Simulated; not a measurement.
**Step by step: TiPd, 30 steps of 1.5 fs from 500 K**

Theory: DFT, r2SCAN, all-electron LAPW, scalar-relativistic.

Command: `dft run input.yaml --threads 2 --pin off --max-ram 4096MiB --backend cpu --events-out ev --progress --plain --runs-dir out` The run took 10 min on 2 threads of AMD EPYC 9R45 96-Core Processor (Zen 5) (shared host), peak memory 0.93 GiB.

```yaml
crystal:
  lattice:
    - [6.36, 0.0, 0.0]
    - [0.0, 3.18, 0.0]
    - [0.0, 0.0, 3.18]
  atoms:
    - { symbol: Ti, position: [0.25, 0.5, 0.5] }
    - { symbol: Ti, position: [0.75, 0.5, 0.5] }
    - { symbol: Pd, position: [0.0, 0.0, 0.0] }
    - { symbol: Pd, position: [0.5, 0.0, 0.0] }
kpoints:
  mp_grid: { grid: [3, 6, 6] }
scf:
  occupations: { method: fermi_dirac, width: 0.08 }
hamiltonian:
  xc: r2scan
  pseudopotentials: { kind: all_electron, lapw: { basis_error: 0.001 } }
output:
  forces: true
  stress: true
md:
  timestep: 1.5
  n_steps: 30
  ensemble: nvt_langevin
  temperature: 500
  initial_velocities: maxwell_boltzmann
  seed: 824695
```

Spin polarisation is left out, and whether a magnetic state lies lower isn't shown here.

The geometry is COD entry 1523469, unchecked; take it as a test cell.

Each frame lists Cartesian positions (Å) and forces (eV/Å). Free energies count from the first step, -321131.6797 eV.

Step 0 (t = 0.0 fs): E = 0.0 meV, T = 375 K

```
Ti    1.5900    1.5900    1.5900     0.000   0.000   0.000
Ti    4.7700    1.5900    1.5900     0.000   0.000   0.000
Pd    0.0000    0.0000    0.0000     0.000   0.000   0.000
Pd    3.1800    0.0000    0.0000     0.000   0.000   0.000
```

Step 1 (t = 1.5 fs): E = +0.2 meV, T = 343 K

```
Ti    1.5847    1.5949    1.5896     0.026  -0.022   0.002
Ti    4.7659    1.5925    1.5904     0.016  -0.011  -0.001
Pd    0.0055   -0.0026    0.0009    -0.023   0.018  -0.002
Pd    3.1786   -0.0007   -0.0005    -0.019   0.015   0.000
```

Step 2 (t = 3.0 fs): E = +1.0 meV, T = 294 K

```
Ti    1.5796    1.5992    1.5890     0.051  -0.040   0.006
Ti    4.7615    1.5951    1.5915     0.035  -0.022  -0.005
Pd    0.0109   -0.0046    0.0016    -0.046   0.034  -0.002
Pd    3.1776   -0.0011   -0.0006    -0.040   0.029   0.001
```

Step 3 (t = 4.5 fs): E = +2.1 meV, T = 333 K

```
Ti    1.5746    1.6028    1.5887     0.074  -0.057   0.010
Ti    4.7565    1.5967    1.5935     0.058  -0.028  -0.010
Pd    0.0164   -0.0063    0.0020    -0.070   0.046  -0.001
Pd    3.1770   -0.0014    0.0000    -0.061   0.039   0.002
```

Step 4 (t = 6.0 fs): E = +3.5 meV, T = 266 K

```
Ti    1.5705    1.6057    1.5887     0.091  -0.071   0.014
Ti    4.7516    1.5978    1.5961     0.083  -0.033  -0.017
Pd    0.0220   -0.0082    0.0026    -0.094   0.057   0.000
Pd    3.1761   -0.0013    0.0009    -0.081   0.047   0.003
```

Step 5 (t = 7.5 fs): E = +5.2 meV, T = 288 K

```
Ti    1.5674    1.6084    1.5895     0.104  -0.084   0.013
Ti    4.7469    1.5985    1.5986     0.109  -0.036  -0.024
Pd    0.0276   -0.0103    0.0027    -0.115   0.067   0.004
Pd    3.1754   -0.0007    0.0014    -0.099   0.053   0.007
```

Step 6 (t = 9.0 fs): E = +7.3 meV, T = 300 K

```
Ti    1.5644    1.6112    1.5904     0.116  -0.099   0.012
Ti    4.7421    1.5989    1.6011     0.138  -0.038  -0.032
Pd    0.0332   -0.0132    0.0029    -0.138   0.079   0.008
Pd    3.1752    0.0002    0.0014    -0.117   0.059   0.012
```

Step 7 (t = 10.5 fs): E = +9.9 meV, T = 337 K

```
Ti    1.5616    1.6141    1.5908     0.128  -0.115   0.012
Ti    4.7370    1.5995    1.6034     0.171  -0.041  -0.038
Pd    0.0390   -0.0162    0.0037    -0.162   0.091   0.011
Pd    3.1756    0.0010    0.0012    -0.137   0.065   0.015
```

Step 8 (t = 12.0 fs): E = +13.4 meV, T = 379 K

```
Ti    1.5590    1.6165    1.5913     0.138  -0.130   0.012
Ti    4.7308    1.6002    1.6059     0.211  -0.044  -0.046
Pd    0.0454   -0.0189    0.0044    -0.189   0.103   0.013
Pd    3.1764    0.0015    0.0006    -0.160   0.071   0.021
```

Step 9 (t = 13.5 fs): E = +17.5 meV, T = 363 K

```
Ti    1.5565    1.6193    1.5919     0.144  -0.144   0.011
Ti    4.7240    1.6017    1.6090     0.256  -0.049  -0.057
Pd    0.0516   -0.0208    0.0048    -0.217   0.115   0.018
Pd    3.1774    0.0018   -0.0002    -0.183   0.078   0.028
```

Step 10 (t = 15.0 fs): E = +22.7 meV, T = 456 K

```
Ti    1.5539    1.6219    1.5925     0.150  -0.157   0.010
Ti    4.7165    1.6043    1.6120     0.305  -0.056  -0.066
Pd    0.0581   -0.0222    0.0052    -0.247   0.127   0.022
Pd    3.1788    0.0027   -0.0006    -0.208   0.086   0.034
```

Step 11 (t = 16.5 fs): E = +28.5 meV, T = 468 K

```
Ti    1.5519    1.6240    1.5930     0.154  -0.167   0.010
Ti    4.7092    1.6078    1.6148     0.355  -0.066  -0.074
Pd    0.0654   -0.0239    0.0056    -0.277   0.140   0.025
Pd    3.1801    0.0039   -0.0007    -0.232   0.093   0.039
```

Step 12 (t = 18.0 fs): E = +34.8 meV, T = 487 K

```
Ti    1.5509    1.6269    1.5933     0.153  -0.180   0.011
Ti    4.7022    1.6121    1.6172     0.406  -0.077  -0.080
Pd    0.0729   -0.0256    0.0062    -0.305   0.155   0.027
Pd    3.1814    0.0054   -0.0006    -0.255   0.102   0.042
```

Step 13 (t = 19.5 fs):

```
Ti    1.5497    1.6300    1.5937
Ti    4.6950    1.6159    1.6193
Pd    0.0802   -0.0267    0.0070
Pd    3.1826    0.0073   -0.0004
```

Step 14 (t = 21.0 fs): E = +49.0 meV, T = 451 K

```
Ti    1.5482    1.6332    1.5951     0.152  -0.205   0.009
Ti    4.6880    1.6198    1.6220     0.506  -0.092  -0.091
Pd    0.0870   -0.0271    0.0080    -0.361   0.182   0.030
Pd    3.1836    0.0095   -0.0009    -0.297   0.115   0.051
```

Step 15 (t = 22.5 fs): E = +56.7 meV, T = 452 K

```
Ti    1.5469    1.6367    1.5976     0.150  -0.216   0.001
Ti    4.6810    1.6236    1.6253     0.553  -0.097  -0.100
Pd    0.0934   -0.0272    0.0093    -0.388   0.193   0.037
Pd    3.1845    0.0124   -0.0021    -0.316   0.120   0.062
```

Step 16 (t = 24.0 fs): E = +64.2 meV, T = 379 K

```
Ti    1.5468    1.6399    1.5997     0.142  -0.227  -0.006
Ti    4.6744    1.6263    1.6283     0.601  -0.098  -0.108
Pd    0.0997   -0.0272    0.0108    -0.411   0.203   0.041
Pd    3.1852    0.0154   -0.0035    -0.332   0.122   0.073
```

Step 17 (t = 25.5 fs): E = +71.0 meV, T = 350 K

```
Ti    1.5479    1.6425    1.6019     0.130  -0.236  -0.013
Ti    4.6692    1.6294    1.6303     0.644  -0.100  -0.113
Pd    0.1057   -0.0277    0.0122    -0.431   0.213   0.045
Pd    3.1858    0.0187   -0.0049    -0.344   0.123   0.081
```

Step 18 (t = 27.0 fs): E = +77.1 meV, T = 384 K

```
Ti    1.5497    1.6439    1.6043     0.117  -0.239  -0.023
Ti    4.6650    1.6334    1.6319     0.683  -0.106  -0.117
Pd    0.1117   -0.0287    0.0133    -0.447   0.222   0.050
Pd    3.1861    0.0226   -0.0065    -0.353   0.123   0.091
```

Step 19 (t = 28.5 fs): E = +82.9 meV, T = 389 K

```
Ti    1.5522    1.6447    1.6068     0.101  -0.239  -0.035
Ti    4.6614    1.6378    1.6335     0.719  -0.112  -0.121
Pd    0.1178   -0.0298    0.0143    -0.461   0.229   0.055
Pd    3.1862    0.0268   -0.0080    -0.359   0.121   0.100
```

Step 20 (t = 30.0 fs): E = +87.9 meV, T = 346 K

```
Ti    1.5552    1.6454    1.6096     0.084  -0.238  -0.048
Ti    4.6588    1.6417    1.6350     0.751  -0.116  -0.125
Pd    0.1237   -0.0308    0.0149    -0.473   0.236   0.062
Pd    3.1861    0.0314   -0.0093    -0.362   0.118   0.110
```

Step 21 (t = 31.5 fs): E = +91.9 meV, T = 311 K

```
Ti    1.5582    1.6461    1.6124     0.070  -0.236  -0.061
Ti    4.6575    1.6453    1.6364     0.775  -0.119  -0.128
Pd    0.1290   -0.0316    0.0154    -0.482   0.241   0.070
Pd    3.1859    0.0360   -0.0106    -0.362   0.114   0.119
```

Step 22 (t = 33.0 fs): E = +95.4 meV, T = 306 K

```
Ti    1.5610    1.6475    1.6150     0.057  -0.238  -0.074
Ti    4.6567    1.6487    1.6377     0.795  -0.120  -0.131
Pd    0.1340   -0.0327    0.0161    -0.490   0.248   0.076
Pd    3.1852    0.0407   -0.0122    -0.361   0.110   0.128
```

Step 23 (t = 34.5 fs): E = +98.6 meV, T = 327 K

```
Ti    1.5645    1.6491    1.6175     0.040  -0.241  -0.085
Ti    4.6562    1.6515    1.6392     0.814  -0.120  -0.134
Pd    0.1388   -0.0337    0.0171    -0.497   0.255   0.082
Pd    3.1839    0.0455   -0.0138    -0.357   0.105   0.138
```

Step 24 (t = 36.0 fs): E = +100.0 meV, T = 321 K

```
Ti    1.5685    1.6500    1.6200     0.023  -0.239  -0.097
Ti    4.6572    1.6538    1.6406     0.826  -0.118  -0.136
Pd    0.1435   -0.0343    0.0183    -0.501   0.259   0.087
Pd    3.1821    0.0504   -0.0150    -0.348   0.098   0.146
```

Step 25 (t = 37.5 fs): E = +99.5 meV, T = 357 K

```
Ti    1.5726    1.6503    1.6225     0.011  -0.234  -0.109
Ti    4.6601    1.6551    1.6417     0.827  -0.113  -0.137
Pd    0.1483   -0.0348    0.0193    -0.502   0.259   0.092
Pd    3.1801    0.0555   -0.0164    -0.336   0.088   0.154
```

Step 26 (t = 39.0 fs): E = +98.0 meV, T = 381 K

```
Ti    1.5767    1.6505    1.6257     0.004  -0.230  -0.125
Ti    4.6647    1.6548    1.6420     0.819  -0.106  -0.136
Pd    0.1532   -0.0356    0.0205    -0.502   0.259   0.098
Pd    3.1781    0.0601   -0.0182    -0.321   0.076   0.163
```

Step 27 (t = 40.5 fs): E = +96.0 meV, T = 389 K

```
Ti    1.5808    1.6508    1.6289     0.001  -0.229  -0.144
Ti    4.6704    1.6536    1.6421     0.806  -0.096  -0.135
Pd    0.1584   -0.0364    0.0211    -0.502   0.260   0.106
Pd    3.1762    0.0640   -0.0207    -0.304   0.065   0.173
```

Step 28 (t = 42.0 fs): E = +93.5 meV, T = 364 K

```
Ti    1.5851    1.6502    1.6305    -0.001  -0.223  -0.157
Ti    4.6766    1.6520    1.6421     0.791  -0.087  -0.136
Pd    0.1636   -0.0368    0.0216    -0.501   0.257   0.111
Pd    3.1749    0.0678   -0.0232    -0.288   0.052   0.182
```

Step 29 (t = 43.5 fs): E = +89.8 meV, T = 400 K

```
Ti    1.5898    1.6482    1.6302    -0.005  -0.209  -0.157
Ti    4.6834    1.6497    1.6419     0.773  -0.076  -0.135
Pd    0.1683   -0.0373    0.0229    -0.497   0.250   0.108
Pd    3.1736    0.0716   -0.0252    -0.270   0.035   0.185
```

Step 30 (t = 45.0 fs): E = +85.8 meV, T = 342 K

```
Ti    1.5942    1.6456    1.6291    -0.009  -0.192  -0.154
Ti    4.6901    1.6465    1.6422     0.753  -0.063  -0.137
Pd    0.1725   -0.0375    0.0243    -0.492   0.239   0.103
Pd    3.1725    0.0754   -0.0275    -0.252   0.016   0.188
```

Task: Give the energy and forces of step 13.

Result: E = +41.7 meV, T = 440 K
```
Ti    1.5497    1.6300    1.5937     0.152  -0.193   0.013
Ti    4.6950    1.6159    1.6193     0.458  -0.085  -0.085
Pd    0.0802   -0.0267    0.0070    -0.334   0.169   0.027
Pd    3.1826    0.0073   -0.0004    -0.276   0.109   0.045
```

Task: What is the mean temperature over the last 16 frames?

Result: 363 K; so short a run of so small a cell isn't equilibrated.
